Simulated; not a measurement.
NMR crystallography of Na3VH6O7: given against relaxed positions

Start: a computed structure from the Materials Project (it need not be an observed phase).

Space group R3:H (No. 146); a = 8.5624, c = 7.8195 Å, γ = 120.00°.

```csv
site,Wyckoff,site symmetry,x,y,z
Na,9b,1,0.2142,0.9815,0.4101
V,3a,3.,0.0000,0.0000,0.9974
H5,9b,1,0.1684,0.2041,0.7152
H8,9b,1,0.3277,0.3397,0.5958
O11,3a,3.,0.0000,0.0000,0.2183
O12,9b,1,0.4207,0.8854,0.5791
O15,9b,1,0.2333,0.2092,0.6063
```

One atom of each set is listed; the run and its k-mesh use a cell of 17 atoms with edges of 5.59, 5.59, 5.59 Å.

All values are calculated (DFT, PBE, plane waves and PAW, scalar-relativistic, 420 eV cutoff, Γ-centred 5×5×5 k-points, Fermi–Dirac smearing 0.02 eV), not measured.

The largest force at the start is 0.79 eV/Å. Relaxing the ions at fixed cell moves them by 0.053 Å at most (atom 9, H) and 0.034 Å rms.

```json
{"site": "Na", "moved (Å)": "0.036", "first shell before": "6 O at 2.33–2.65 Å", "first shell after": "6 O at 2.33–2.72 Å", "V_zz before (10²¹ V/m²)": "-0.73", "η before": "0.28"}
{"site": "V", "moved (Å)": "0.002", "first shell before": "4 O at 1.73–1.76 Å", "first shell after": "4 O at 1.71–1.74 Å", "V_zz before (10²¹ V/m²)": "-3.01", "η before": "0.00"}
{"site": "H5", "moved (Å)": "0.013", "first shell before": "1 O at 1.01 Å", "first shell after": "1 O at 1.00 Å", "V_zz before (10²¹ V/m²)": "2.72", "η before": "0.12"}
{"site": "H8", "moved (Å)": "0.053", "first shell before": "1 O at 1.00 Å", "first shell after": "1 O at 1.00 Å", "V_zz before (10²¹ V/m²)": "2.88", "η before": "0.11"}
{"site": "O11", "moved (Å)": "0.018", "first shell before": "1 V at 1.73 Å", "first shell after": "1 V at 1.71 Å", "V_zz before (10²¹ V/m²)": "1.54", "η before": "0.00"}
{"site": "O12", "moved (Å)": "0.035", "first shell before": "1 V at 1.76 Å; also 2 H at 1.72–1.79 Å", "first shell after": "1 V at 1.74 Å; also 2 H at 1.72–1.77 Å", "V_zz before (10²¹ V/m²)": "1.61", "η before": "0.85"}
{"site": "O15", "moved (Å)": "0.028", "first shell before": "2 H at 1.00–1.01 Å, angle 104°", "first shell after": "2 H at 1.00 Å, angle 103°", "V_zz before (10²¹ V/m²)": "-12.17", "η before": "0.84"}
```

**Question.** What are V_zz and η after the relaxation?

**Answer.** 

| site | V_zz after | η after | change of V_zz |
| --- | --- | --- | --- |
| Na | -0.79 | 0.22 | -0.06 |
| V | -2.75 | 0.00 | +0.26 |
| H5 | 2.75 | 0.12 | +0.03 |
| H8 | 2.92 | 0.11 | +0.04 |
| O11 | 1.41 | 0.00 | -0.13 |
| O12 | 1.34 | 0.99 | -0.27 |
| O15 | -12.04 | 0.81 | +0.13 |

The largest change of V_zz is on O12, from 1.61 to 1.34. The whole tensor moves most on O15, by 0.77 along its most changed direction. In per cent, |V_zz| changes by +9 on Na, -8 on V, +1 to +2 on H, -17 to -1 on O (all sites that start above 0.5).

The lattice is static: at room temperature water may turn and average the couplings of its hydrogen.

Cost: of two timed runs behind this (inputs of 17 atoms), the shorter needed 41 s of wall time and the longer 2.7 min, on one thread of Intel Xeon Platinum 8259CL (Skylake/Cascade Lake). Launch command: `dft run input.yaml --threads 1 --pin off --max-ram 2560MiB --backend cpu --events-out ev --progress --plain --runs-dir out`. The hosts were shared with other jobs. The program was a development build.
